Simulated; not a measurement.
# Energies and gaps of 2 cells of BeF2

2 cells of BeF2 were relaxed with r2SCAN in a plane-wave code. Computed values for non-magnetic cells; some structures come from databases, others from prototypes and may be hypothetical.

fluorite:
```
Be F
1.0
     0.00000    2.26098    2.26098
     2.26098    0.00000    2.26098
     2.26098    2.26098    0.00000
Be F
1 2
Direct
  0.00000 0.00000 0.00000
  0.25000 0.25000 0.25000
  0.75000 0.75000 0.75000
```

database P3_121 (9 atoms):
```
Be F
1.0
     4.67961    0.00000    0.00000
    -2.33980    4.05266    0.00000
     0.00000    0.00000    5.13849
Be F
3 6
Direct
  0.46304 0.00000 0.33333
  0.00000 0.46304 0.66667
  0.53696 0.53696 0.00000
  0.41262 0.27877 0.22267
  0.72123 0.13385 0.55600
  0.86615 0.58738 0.88934
  0.27877 0.41262 0.77733
  0.13385 0.72123 0.44400
  0.58738 0.86615 0.11066
```

Energies are counted from the lowest cell, each relaxed with the functional named (k spacing about 0.3 1/Å); gaps are on the r2SCAN cells (d direct, i indirect).

| structure | space group | volume (Å³/atom) | E, r2SCAN (meV/atom) | E, PBE (meV/atom) | gap, PBE (eV) | gap, r2SCAN (eV) | gap, HSE06 (eV) | gap, PBE0 (eV) |
| --- | --- | --- | --- | --- | --- | --- | --- | --- |
| fluorite | Fm-3m | 7.71 | 923 | 928 | 6.41 i (X → Γ) | 7.34 i (X → Γ) | 8.57 i (X → Γ) | 9.33 i (X → Γ) |
| database P3_121 (9 atoms) | P3_121 | 10.83 | 0 | 0 | 8.63 i (K → Γ) | 9.43 i (K → Γ) | 10.91 i (K → Γ) | 11.69 i (K → Γ) |

Among these cells the lowest with r2SCAN is database P3_121 (9 atoms), 923 meV an atom below the next, fluorite. Other structures, not computed here, could lie lower. PBE agrees on the lowest cell.

Against database P3_121 (9 atoms) (HSE06 gap 10.91 eV): fluorite -2.34 eV at -28.8 % volume.

The meshes of the hybrids are coarse, so their gaps aren't converged to the digits shown.

Cost: 13 timed runs behind this (inputs of 3 to 9 atoms) took 0.96 to 87 s of wall time each (median 11 s), on 2 threads of AMD EPYC 7R13 (Zen 3) or Arm Neoverse V1, plus one NVIDIA H100 GPU for 2 of the runs. Of these: PBE band structure (2 runs), 0.96 to 7.9 s each on 2 threads; PBE relaxation (2 runs), 11 to 24 s each on 2 threads; r2SCAN relaxation (2 runs), 5.3 to 37 s each on 2 threads; HSE06 single point (2 runs), 19 to 87 s each on 2 threads, plus one NVIDIA H100 GPU for one of the runs. Each time covers all that its run computed. The hosts were shared with other jobs. The program was a development build.
